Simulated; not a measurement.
**Relaxing SnP**

Computed with an electronic-structure code, DFT PBE, scalar-relativistic, plane waves, PAW. Settings: 420 eV cutoff, 10×10×8 k-mesh, Gaussian smearing of 0.10 eV, no spin polarisation.

What was changed: biaxial strain in the a-b plane, c and atoms relaxed: -1.0 %.

Input:

```yaml
crystal:
  lattice:
    - [2.7676897185, 2.7676897185, 0.0]
    - [-2.7676897185, 2.7676897185, 0.0]
    - [0.0, 0.0, 5.6248401147]
  atoms:
    - { symbol: Sn, position: [0.5, 0.5, 0.0] }
    - { symbol: Sn, position: [0.0, 0.0, 0.5] }
    - { symbol: P, position: [0.0, 0.0, 0.0] }
    - { symbol: P, position: [0.5, 0.5, 0.5] }
basis:
  ecutwfc: 420
kpoints:
  mp_grid: { grid: [10, 10, 8] }
hamiltonian:
  xc: pbe
scf:
  occupations: { method: gaussian, width: 0.1 }
output:
  forces: true
  stress: true
  eigenvalues: true
relax:
  adjacent_minimum: "off"
  f_tol: 0.008
  max_steps: 40
  cell: { stress_tol: 0.05, fix: [a, b, gamma] }
```

F is the free energy. Steps run on the plane waves of an earlier cell, but the last one, and at times one on the way, on a freshly chosen basis, so a repeated geometry can differ a little in energy. The held parts of the cell keep their stress, so P needn't end at zero.

Steps:

```json
{"step": "1", "F − F(1) (eV)": "0.0000", "largest force component (eV/Å)": "0.000", "V (Å³/atom)": "21.543", "P (GPa)": "1.23"}
{"step": "2", "F − F(1) (eV)": "-0.0001", "largest force component (eV/Å)": "0.000", "V (Å³/atom)": "21.491", "P (GPa)": "1.41"}
{"step": "3", "F − F(1) (eV)": "-0.0001", "largest force component (eV/Å)": "0.000", "V (Å³/atom)": "21.510", "P (GPa)": "1.35"}
{"step": "4", "F − F(1) (eV)": "-0.0001", "largest force component (eV/Å)": "0.000", "V (Å³/atom)": "21.510", "P (GPa)": "1.35"}
```

Relaxed structure:

```cif
data_structure
_symmetry_space_group_name_H-M 'P 1'
_symmetry_Int_Tables_number 1
_cell_length_a 3.9141
_cell_length_b 3.9141
_cell_length_c 5.6160
_cell_angle_alpha 90.000
_cell_angle_beta 90.000
_cell_angle_gamma 90.000
_cell_volume 86.04
loop_
_atom_site_label
_atom_site_type_symbol
_atom_site_fract_x
_atom_site_fract_y
_atom_site_fract_z
_atom_site_occupancy
Sn1 Sn 0.50000 0.50000 0.00000 1
Sn2 Sn 0.00000 0.00000 0.50000 1
P1 P 0.00000 0.00000 0.00000 1
P2 P 0.50000 0.50000 0.50000 1
```

The structure is tetragonal, space group I4/mmm (No. 139). The conventional cell has a = 3.914 Å, b = 3.914 Å, c = 5.616 Å, α = 90.00°, β = 90.00°, γ = 90.00°. Around Sn (site symmetry 4/mmm) lie 6 P at 2.77 to 2.81 Å. Around P (site symmetry 4/mmm) lie 6 Sn at 2.77 to 2.81 Å.

The run converged. The run took roughly 60 core-seconds.